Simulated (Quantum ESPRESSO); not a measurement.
# Nb (Im-3m) in Quantum ESPRESSO: further runs, part 4 of 4

Quantum ESPRESSO 7.5. The steps go on from the part before.

### Step 5. Phonon dispersion, PBEsol

Input file pw.in:

```
&CONTROL
  calculation = 'scf'
  prefix = 'pwscf'
  outdir = './tmp'
  pseudo_dir = './pseudo'
  tprnfor = .true.
  tstress = .true.
  disk_io = 'low'
/
&SYSTEM
  ibrav = 0
  nat = 1
  ntyp = 1
  ecutwfc = 45
  ecutrho = 360
  nbnd = 12
  occupations = 'smearing'
  smearing = 'mv'
  degauss = 0.01469973
/
&ELECTRONS
  conv_thr = 2d-10
  electron_maxstep = 120
  mixing_beta = 0.5
/
ATOMIC_SPECIES
Nb    92.9064 nb_pbesol_v1.uspp.F.UPF
CELL_PARAMETERS angstrom
  -1.6639500000    1.6639500000    1.6639500000
   1.6639500000   -1.6639500000    1.6639500000
   1.6639500000    1.6639500000   -1.6639500000
ATOMIC_POSITIONS crystal
Nb     0.0000000000    0.0000000000    0.0000000000
K_POINTS automatic
12 12 12 0 0 0
```

Input file relax.in:

```
&CONTROL
  calculation = 'vc-relax'
  prefix = 'pwscf'
  outdir = './tmp'
  pseudo_dir = './pseudo'
  tprnfor = .true.
  tstress = .true.
  disk_io = 'low'
  nstep = 40
  forc_conv_thr = 0.0001
  etot_conv_thr = 1d-06
/
&SYSTEM
  ibrav = 0
  nat = 1
  ntyp = 1
  ecutwfc = 45
  ecutrho = 360
  nbnd = 12
  occupations = 'smearing'
  smearing = 'mv'
  degauss = 0.01469973
/
&ELECTRONS
  conv_thr = 2d-10
  electron_maxstep = 120
  mixing_beta = 0.5
/
&IONS
  ion_dynamics = 'bfgs'
/
&CELL
  cell_dynamics = 'bfgs'
  press = 0
  press_conv_thr = 0.2
/
ATOMIC_SPECIES
Nb    92.9064 nb_pbesol_v1.uspp.F.UPF
CELL_PARAMETERS angstrom
  -1.6639500000    1.6639500000    1.6639500000
   1.6639500000   -1.6639500000    1.6639500000
   1.6639500000    1.6639500000   -1.6639500000
ATOMIC_POSITIONS crystal
Nb     0.0000000000    0.0000000000    0.0000000000
K_POINTS automatic
12 12 12 0 0 0
```

Input file scf2.in:

```
&CONTROL
  calculation = 'scf'
  prefix = 'pwscf'
  outdir = './tmp'
  pseudo_dir = './pseudo'
  tprnfor = .true.
  tstress = .true.
  disk_io = 'low'
/
&SYSTEM
  ibrav = 0
  nat = 1
  ntyp = 1
  ecutwfc = 45
  ecutrho = 360
  nbnd = 12
  occupations = 'smearing'
  smearing = 'mv'
  degauss = 0.01469973
/
&ELECTRONS
  conv_thr = 1d-13
  electron_maxstep = 120
  mixing_beta = 0.5
  startingpot = 'file'
  startingwfc = 'file'
/
ATOMIC_SPECIES
Nb    92.9064 nb_pbesol_v1.uspp.F.UPF
CELL_PARAMETERS angstrom
  -1.6343562905    1.6343562905    1.6343562905
   1.6343562905   -1.6343562905    1.6343562905
   1.6343562905    1.6343562905   -1.6343562905
ATOMIC_POSITIONS crystal
Nb     0.0000000000    0.0000000000    0.0000000000
K_POINTS automatic
12 12 12 0 0 0
```

Input file ph.in:

```
phonon_bands of Nb
&INPUTPH
  prefix = 'pwscf'
  outdir = './tmp'
  tr2_ph = 1d-18
  fildyn = 'dyn'
  niter_ph = 90
  alpha_mix(1) = 0.4
  ldisp = .true.
  nq1 = 3
  nq2 = 3
  nq3 = 3
/
```

Input file q2r.in:

```
&INPUT
  fildyn = 'dyn'
  zasr = 'crystal'
  flfrc = 'fc'
/
```

Input file matdyn.in:

```
&INPUT
  asr = 'crystal'
  flfrc = 'fc'
  flfrq = 'freq'
  q_in_cryst_coord = .true.
  flvec = ' '
/
80
 0.0000000000  0.0000000000  0.0000000000
 0.0312500000 -0.0312500000  0.0312500000
 0.0625000000 -0.0625000000  0.0625000000
 0.0937500000 -0.0937500000  0.0937500000
 0.1250000000 -0.1250000000  0.1250000000
 0.1562500000 -0.1562500000  0.1562500000
 0.1875000000 -0.1875000000  0.1875000000
 0.2187500000 -0.2187500000  0.2187500000
 0.2500000000 -0.2500000000  0.2500000000
 0.2812500000 -0.2812500000  0.2812500000
 0.3125000000 -0.3125000000  0.3125000000
 0.3437500000 -0.3437500000  0.3437500000
 0.3750000000 -0.3750000000  0.3750000000
 0.4062500000 -0.4062500000  0.4062500000
 0.4375000000 -0.4375000000  0.4375000000
 0.4687500000 -0.4687500000  0.4687500000
 0.5000000000 -0.5000000000  0.5000000000
 0.4545454545 -0.4545454545  0.5000000000
 0.4090909091 -0.4090909091  0.5000000000
 0.3636363636 -0.3636363636  0.5000000000
 0.3181818182 -0.3181818182  0.5000000000
 0.2727272727 -0.2727272727  0.5000000000
 0.2272727273 -0.2272727273  0.5000000000
 0.1818181818 -0.1818181818  0.5000000000
 0.1363636364 -0.1363636364  0.5000000000
 0.0909090909 -0.0909090909  0.5000000000
 0.0454545455 -0.0454545455  0.5000000000
 0.0000000000  0.0000000000  0.5000000000
 0.0000000000  0.0000000000  0.4583333333
 0.0000000000  0.0000000000  0.4166666667
 0.0000000000  0.0000000000  0.3750000000
 0.0000000000  0.0000000000  0.3333333333
 0.0000000000  0.0000000000  0.2916666667
 0.0000000000  0.0000000000  0.2500000000
 0.0000000000  0.0000000000  0.2083333333
 0.0000000000  0.0000000000  0.1666666667
 0.0000000000  0.0000000000  0.1250000000
 0.0000000000  0.0000000000  0.0833333333
 0.0000000000  0.0000000000  0.0416666667
 0.0000000000  0.0000000000  0.0000000000
 0.0166666667  0.0166666667  0.0166666667
 0.0333333333  0.0333333333  0.0333333333
 0.0500000000  0.0500000000  0.0500000000
 0.0666666667  0.0666666667  0.0666666667
 0.0833333333  0.0833333333  0.0833333333
 0.1000000000  0.1000000000  0.1000000000
 0.1166666667  0.1166666667  0.1166666667
 0.1333333333  0.1333333333  0.1333333333
 0.1500000000  0.1500000000  0.1500000000
 0.1666666667  0.1666666667  0.1666666667
 0.1833333333  0.1833333333  0.1833333333
 0.2000000000  0.2000000000  0.2000000000
 0.2166666667  0.2166666667  0.2166666667
 0.2333333333  0.2333333333  0.2333333333
 0.2500000000  0.2500000000  0.2500000000
 0.2666666667  0.2000000000  0.2666666667
 0.2833333333  0.1500000000  0.2833333333
 0.3000000000  0.1000000000  0.3000000000
 0.3166666667  0.0500000000  0.3166666667
 0.3333333333  0.0000000000  0.3333333333
 0.3500000000 -0.0500000000  0.3500000000
 0.3666666667 -0.1000000000  0.3666666667
 0.3833333333 -0.1500000000  0.3833333333
 0.4000000000 -0.2000000000  0.4000000000
 0.4166666667 -0.2500000000  0.4166666667
 0.4333333333 -0.3000000000  0.4333333333
 0.4500000000 -0.3500000000  0.4500000000
 0.4666666667 -0.4000000000  0.4666666667
 0.4833333333 -0.4500000000  0.4833333333
 0.5000000000 -0.5000000000  0.5000000000
 0.2500000000  0.2500000000  0.2500000000
 0.2222222222  0.2222222222  0.2777777778
 0.1944444444  0.1944444444  0.3055555556
 0.1666666667  0.1666666667  0.3333333333
 0.1388888889  0.1388888889  0.3611111111
 0.1111111111  0.1111111111  0.3888888889
 0.0833333333  0.0833333333  0.4166666667
 0.0555555556  0.0555555556  0.4444444444
 0.0277777778  0.0277777778  0.4722222222
 0.0000000000  0.0000000000  0.5000000000
```

Input file matdyn_dos.in:

```
&INPUT
  asr = 'crystal'
  flfrc = 'fc'
  dos = .true.
  fldos = 'phdos'
  nk1 = 18
  nk2 = 18
  nk3 = 18
  deltaE = 1
  flvec = ' '
  flfrq = ' '
/
```

Input file matdyn_mesh.in:

```
&INPUT
  asr = 'crystal'
  flfrc = 'fc'
  flfrq = 'mesh'
  q_in_cryst_coord = .true.
  flvec = ' '
/
1000
 0.05000000  0.05000000  0.05000000
 0.05000000  0.05000000  0.15000000
 0.05000000  0.05000000  0.25000000
[... 997 further points of the even 10 x 10 x 10 mesh, shifted by half a step ...]
```

Potentials or basis: GBRV 1.5 PBEsol.

Launch:

```sh
$ OMP_NUM_THREADS=1 mpirun -n 4 pw.x -nk 4 -in pw.in > pw.out
$ OMP_NUM_THREADS=1 mpirun -n 4 pw.x -nk 4 -in relax.in > relax.out
$ OMP_NUM_THREADS=1 mpirun -n 4 pw.x -nk 4 -in scf2.in > scf2.out
$ OMP_NUM_THREADS=1 mpirun -n 4 ph.x -nk 4 -in ph.in > ph.out
$ OMP_NUM_THREADS=1 mpirun -n 1 q2r.x -in q2r.in > q2r.out
$ OMP_NUM_THREADS=1 mpirun -n 1 matdyn.x -in matdyn.in > matdyn.out
$ OMP_NUM_THREADS=1 mpirun -n 1 matdyn.x -in matdyn_dos.in > matdyn_dos.out
$ OMP_NUM_THREADS=1 mpirun -n 1 matdyn.x -in matdyn_mesh.in > matdyn_mesh.out
```

pw.out:

```text
This program is part of the open-source Quantum ESPRESSO suite
     for quantum simulation of materials; please cite
[... 6 lines left out ...]
     using ibrav=0 with symmetry is DISCOURAGED, use correct ibrav instead

     K-points division:     npool     =       4
     Subspace diagonalization in iterative solution of the eigenvalue problem:
     a serial algorithm will be used

     G-vector sticks info
     --------------------
     sticks:   dense  smooth     PW     G-vecs:    dense   smooth      PW
     Sum         801     399    159                14363     5089    1253

     Using Slab Decomposition

     bravais-lattice index     =            0
     lattice parameter (alat)  =       5.4463  a.u.
     unit-cell volume          =     124.3591 (a.u.)^3
     number of atoms/cell      =            1
     number of atomic types    =            1
     number of electrons       =        13.00
     number of Kohn-Sham states=           12
     kinetic-energy cutoff     =      45.0000  Ry
     charge density cutoff     =     360.0000  Ry
     scf convergence threshold =      2.0E-10
     mixing beta               =       0.5000
     number of iterations used =            8  plain     mixing
     Exchange-correlation= SLA  PW   PSX  PSC
                           (   1   4  10   8   0   0   0)

     celldm(1)=   5.446278  celldm(2)=   0.000000  celldm(3)=   0.000000
     celldm(4)=   0.000000  celldm(5)=   0.000000  celldm(6)=   0.000000

     crystal axes: (cart. coord. in units of alat)
               a(1) = (  -0.577350   0.577350   0.577350 )
[... 104 lines left out ...]
        k(   71) = (  -0.8660254  -0.0721688  -0.0721688), wk =   0.0138889
        k(   72) = (  -0.8660254  -0.8660254  -0.8660254), wk =   0.0011574

     Dense  grid:    14363 G-vectors     FFT dimensions: (  36,  36,  36)

     Smooth grid:     5089 G-vectors     FFT dimensions: (  24,  24,  24)

     Initial potential from superposition of free atoms

     starting charge      12.9975, renormalised to      13.0000
     Starting wfcs are   13 randomized atomic wfcs

     Self-consistent Calculation

     iteration #  1     ecut=    45.00 Ry     beta= 0.50
     Davidson diagonalization with overlap
     ethr =  1.00E-02,  avg # of iterations =  4.1

     Threshold (ethr) on eigenvalues was too large:
     Diagonalizing with lowered threshold

     Davidson diagonalization with overlap
     ethr =  7.35E-04,  avg # of iterations =  1.2

     total energy              =    -117.91258458 Ry
     estimated scf accuracy    <       0.09661615 Ry
[... 43 lines left out ...]
     iteration #  8     ecut=    45.00 Ry     beta= 0.50
     Davidson diagonalization with overlap
     ethr =  9.10E-12,  avg # of iterations =  2.1

     End of self-consistent calculation

          k = 0.0000 0.0000 0.0000 (   627 PWs)   bands (ev):

   -36.9391 -12.3143 -12.3143 -12.3143  11.4590  17.7287  17.7287  17.7287
    20.5612  20.5612  31.4682  31.4682
[... 353 lines left out ...]
   -36.5537 -13.1884 -13.1884 -13.1884  13.7520  13.7520  22.8383  22.8383
    22.8383  26.2061  26.2061  26.2061

     the Fermi energy is    17.3171 ev

!    total energy              =    -117.92553828 Ry
     estimated scf accuracy    <          1.1E-10 Ry
     smearing contrib. (-TS)   =       0.00070689 Ry
     internal energy E=F+TS    =    -117.92624517 Ry

     The total energy is F=E-TS. E is the sum of the following terms:
     one-electron contribution =     -17.01321954 Ry
     hartree contribution      =      15.16819787 Ry
     xc contribution           =     -18.28378375 Ry
     ewald contribution        =     -97.79743974 Ry

     convergence has been achieved in   8 iterations

     Forces acting on atoms (cartesian axes, Ry/au):

     atom    1 type  1   force =     0.00000000    0.00000000    0.00000000

     Total force =     0.000000     Total SCF correction =     0.000000

     Computing stress (Cartesian axis) and pressure

          total   stress  (Ry/bohr**3)                   (kbar)     P=      -92.32
  -0.00062757   0.00000000   0.00000000          -92.32        0.00        0.00
   0.00000000  -0.00062757   0.00000000            0.00      -92.32        0.00
   0.00000000   0.00000000  -0.00062757            0.00        0.00      -92.32

=------------------------------------------------------------------------------=
   JOB DONE.
=------------------------------------------------------------------------------=
```

relax.out:

```text
This program is part of the open-source Quantum ESPRESSO suite
     for quantum simulation of materials; please cite
[... 6 lines left out ...]
     using ibrav=0 with symmetry is DISCOURAGED, use correct ibrav instead

     K-points division:     npool     =       4
[... 2597 lines left out ...]
  -0.00000072  -0.00000000  -0.00000000           -0.11       -0.00       -0.00
  -0.00000000  -0.00000072  -0.00000000           -0.00       -0.11       -0.00
  -0.00000000  -0.00000000  -0.00000072           -0.00       -0.00       -0.11

=------------------------------------------------------------------------------=
   JOB DONE.
=------------------------------------------------------------------------------=
```

Wall time 5.4 min (4 MPI ranks of Arm Neoverse V2, shared host); peak memory 0.36 GiB.

Results:

- Free energy: -1604.4859 eV
- Relaxed volume: 17.46 Å³/atom
- Relaxed cell: a = 2.831 Å, b = 2.831 Å, c = 2.831 Å, α = 109.47°, β = 109.47°, γ = 109.47°
- Space group after relaxing (to 0.05 Å): Im-3m (No. 229)
- Pressure after relaxing: 0.0 GPa
- Band gap on the k mesh: none (metal or under the smearing width)
- Highest phonon frequency: 210 cm⁻¹
- Zero-point energy: 0.027 eV/atom

The path:
```
step  energy change (eV)  largest force (eV/Å)  pressure (GPa)  volume (Å³)
   1              0.0000                0.0000           -9.23        18.43
   2             -0.0286                0.0000           -1.20        17.57
   3             -0.0291                0.0000            0.10        17.45
   4             -0.0291                0.0000            0.00        17.46
```

Final structure:
```
Nb
1.0
    -1.63436    1.63436    1.63436
     1.63436   -1.63436    1.63436
     1.63436    1.63436   -1.63436
Nb
1
Direct
  0.00000 0.00000 0.00000
```

Phonon frequencies in cm⁻¹ (negative: imaginary):
| q point | frequencies |
| --- | --- |
| (0.000, 0.000, 0.000) | 0 0 0 |
| (0.219, -0.219, 0.219) | 130 130 151 |
| (0.438, -0.438, 0.438) | 204 204 206 |
| (0.273, -0.273, 0.500) | 170 181 208 |
| (0.000, 0.000, 0.458) | 124 128 188 |
| (0.000, 0.000, 0.167) | 70 80 83 |
| (0.050, 0.050, 0.050) | 56 60 60 |
| (0.167, 0.167, 0.167) | 132 132 148 |
| (0.283, 0.150, 0.283) | 126 152 152 |
| (0.400, -0.200, 0.400) | 152 199 199 |
| (0.250, 0.250, 0.250) | 142 142 142 |
| (0.056, 0.056, 0.444) | 127 128 186 |

Phonon frequencies at the corners of the path (cm⁻¹, interpolated; i marks imaginary ones):
```
point  frequencies
    Γ        0 0 0
    H  208 208 208
    N  125 128 190
    P  142 142 142
```

Phonon states per cell in windows of 10 cm⁻¹ (negative: imaginary):
```csv
from (cm⁻¹),total
0,0.00
10,0.00
20,0.00
30,0.01
40,0.01
50,0.02
60,0.02
70,0.03
80,0.05
90,0.07
100,0.10
110,0.28
120,0.48
130,0.33
140,0.27
150,0.25
160,0.25
170,0.25
180,0.25
190,0.19
200,0.14
```

Harmonic thermodynamics per atom at this volume (zero-point energy 27.2 meV, Debye temperature from the second moment 278 K):
```tsv
T (K)	free energy (meV)	entropy (k_B)	heat capacity Cv (k_B)
50	26.8	0.33	0.89
100	23.2	1.38	2.09
200	3.4	3.09	2.73
298.15	-27.7	4.21	2.87
500	-115.1	5.72	2.95
800	-282.3	7.11	2.98
```

Caveat: the q mesh is small, so phonon branches between its points and thermal values are rough.

### Step 6. Overview

```tsv
level	potentials or basis	k mesh	q mesh	form of the LDA correlation	gap on the mesh (eV)	pressure (GPa)
PBEsol	GBRV 1.5 PBEsol	10 × 10 × 10	2 × 2 × 2	-	none	0.0
LDA	GBRV 1.5 LDA	12 × 12 × 12	3 × 3 × 3	PZ81	none	0.0
PBE	GBRV 1.5 PBE	12 × 12 × 12	3 × 3 × 3	-	none	0.0
PBEsol	GBRV 1.5 PBEsol	12 × 12 × 12	3 × 3 × 3	-	none	0.0
```

Alike in all rows: task phonon dispersion; no spin polarisation; cell relaxed; cutoff (eV) 612; smearing cold 0.2 eV.

Caveats: the mesh is thin for the phonons of a metal (some runs).

Total energies depend on the potentials used, so only differences within one code and one set of settings carry meaning.
